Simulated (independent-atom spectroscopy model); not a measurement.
Line intensities are computed for a thin foil, without absorption or detector efficiency. Only a fixed set of main lines is modelled (Kα, Kβ; from Sc Lℓ, Lη, Lα, Lβ1-4,6,15, Lγ1-3; from Gd Mα and Mβ, which are rough), and Siegbahn partners within 80 eV are merged at their weighted mean. Lines under 0.5 % are left out. Conditions: 80 keV beam, spectrum up to 10 keV.

Task: Which composition gives this spectrum?

```
energy (keV)  relative intensity
       0.525               100.0
       0.957                 4.7
       0.984                 2.0
       1.098                90.8
       1.125                41.3
       1.193                 5.1
       3.795                 3.0
       4.142                0.96
       4.285                78.0
       4.620                34.5
       4.690                13.6
       4.781                0.66
       4.935                11.9
       5.281                 5.4
       5.549                 3.1
       9.243                66.8
```

In this model the signal per atom, relative to the largest, is 0.551 for the peak at 0.525, 1.00 for the peak at 1.098, 0.859 for the peak at 4.285.

A. Cs₂Ga₃O
B. Cs₃GaO₃
C. CsGaO₂
D. Cs₂Ga₂O

Result: C. Assignments: 0.525 O Kα1,2, 0.957 Ga Lℓ, 0.984 Ga Lη, 1.098 Ga Lα1,2, 1.125 Ga Lβ1, 1.193 Ga Lβ3,4, 3.795 Cs Lℓ, 4.142 Cs Lη, 4.285 Cs Lα1,2, 4.620 Cs Lβ1, 4.690 Cs Lβ3,4, 4.781 Cs Lβ6, 4.935 Cs Lβ2,15, 5.281 Cs Lγ1, 5.549 Cs Lγ2,3, 9.243 Ga Kα1,2. Intensity over signal per atom gives O 100.0/0.551 ≈ 180, Ga 90.8/1.00 ≈ 91, Cs 78.0/0.859 ≈ 91, in the ratio 2 : 1 : 1.
